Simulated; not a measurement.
Crystal: CsCdCl3.

```
Cs Cd Cl
1.0
     5.20000    0.00000    0.00000
     0.00000    5.20000    0.00000
     0.00000    0.00000    5.20000
Cs Cd Cl
1 1 3
Cartesian
  0.0000 0.0000 0.0000
  2.6000 2.6000 2.6000
  2.6000 2.6000 0.0000
  2.6000 0.0000 2.6000
  0.0000 2.6000 2.6000
```

Program: an electronic-structure code. Alike in all runs: task projected density of states; potentials or basis built-in PAW; no spin polarisation; cell as given; k mesh 5 × 5 × 5; smearing fermi-dirac 0.05 eV.

**Question.** Order these runs on this cell by their band gap on the k mesh, lowest first.
A. level LDA; cutoff (eV) 420
B. level PBEsol; cutoff (eV) 420
C. level r2SCAN; cutoff (eV) 500

**Answer.** A (1.68 eV), B (1.86 eV), C (2.71 eV).

Caveats: odd divisions of the mesh miss points on the zone boundary, where band edges often lie, so the gap on the mesh can be too wide; spin-orbit coupling is left out, which moves the levels of the heavy elements; the density of states is complete only up to the lowest level of the last band computed.

A k mesh can miss the band edges.

Run times: 3 timed runs behind this (inputs of 5 atoms) took 3.9 to 7.8 s of wall time each, on 2 threads of Intel Xeon Platinum 8259CL (Skylake/Cascade Lake). The hosts were shared with other jobs. The program was a development build.
